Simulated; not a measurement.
**Structures of In₂Se₃: which is lowest?**

Plane-wave DFT with scalar-relativistic PAW potentials, cutoff 420 eV, Γ-centred meshes chosen by cell and gap, Gaussian smearing with energies taken to zero width. Every cell was relaxed (cell and atoms) in a run of its own, within the symmetry of its start. Functional: PBEsol.

Relaxed structures (starts from databases or built by putting these elements on another compound's sites):
A. P-3m1, 5 atoms in the computed cell, a = 3.947 Å, c = 9.556 Å; sites (symmetry × multiplicity) In 3m. × 2, Se -3m. × 1 + 3m. × 2; start: database
B. R-3m, 5 atoms in the computed cell, a = 3.956 Å, c = 27.516 Å; sites (symmetry × multiplicity) In 3m × 6, Se -3m × 3 + 3m × 6; start: built

Problem. Rank them by energy. Could pressure change the order?

Solution.
| structure | group | E − E(lowest) (meV/atom) | V (Å³/atom) | gap on mesh (eV) |
| --- | --- | --- | --- | --- |
| B | R-3m | 0.0 | 24.86 | 0.00 |
| A | P-3m1 | 7.5 | 25.78 | 0.00 |

B is lowest, 7 meV/atom under A. The lowest is also the densest of these, so pressure wouldn't bring one of the others in at first order. Other structures may lie lower than all of these, and vibrations aren't counted.

Each cell of In2Se3 holds layers, and where no dispersion correction was added their binding is poorly described.

Of two timed runs behind this (PBEsol cell relaxation; inputs of 5 atoms), the shorter needed 2 min of wall time and the longer 3.3 min, on 1 to 2 threads of AMD EPYC 9R45 (Zen 5) or Intel Xeon Platinum 8259CL (Skylake/Cascade Lake). The hosts were shared, and the program was a development build.
